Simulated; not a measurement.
Runs of the program on HfTc. It takes space group Pm-3m (No. 221, cubic). Conventional cell: a = 3.270 Å, b = 3.270 Å, c = 3.270 Å, α = 90.00°, β = 90.00°, γ = 90.00°. Hf (site symmetry m-3m) is surrounded by 8 Tc at 2.83 Å. Tc (site symmetry m-3m) has 8 Hf at 2.83 Å as nearest neighbours.

```tsv
level	potentials or basis	spin	k mesh	pressure (GPa)	relaxed volume (Å³/atom)
PBE	all-electron LAPW, scalar-relativistic	off	6 × 6 × 6	0.0	(a)
revPBE	all-electron LAPW, scalar-relativistic	off	8 × 8 × 8	0.0	17.69
PBEsol	all-electron LAPW, scalar-relativistic	off	8 × 8 × 8	0.0	16.80
PBE	all-electron LAPW, scalar-relativistic	off	8 × 8 × 8	0.0	17.44
RPBE	all-electron LAPW, scalar-relativistic	off	8 × 8 × 8	0.0	(b)
BLYP	all-electron LAPW, scalar-relativistic	off	8 × 8 × 8	0.0	18.08
PBE	all-electron LAPW, relativistic spinors	SOC, no magnetisation	6 × 6 × 6	0.0	17.43
LDA	all-electron LAPW, scalar-relativistic	off	8 × 8 × 8	0.0	16.38
```

Alike in all rows: task relaxation of cell and atoms; cell relaxed; smearing fermi-dirac 0.05 eV; basis error allowed 0.001 eV/atom.

**Question.** Fill in the values left out.

**Answer.** (a) 17.46; (b) 17.79.

Caveats: the k mesh is thin for a metal, which can move the energy by tens of meV per atom (some runs).

Timing: 8 timed runs behind this (inputs of 2 atoms) took 28 s to 5.3 min of wall time each (median 57 s), on one thread of Arm Neoverse V2. Of these: PBE cell relaxation (2 runs), 28 to 45 s each; PBE cell relaxation with spin-orbit coupling, 5.3 min. Each time covers all that its run computed. The hosts were shared, so the times are rough. The program was a development build.
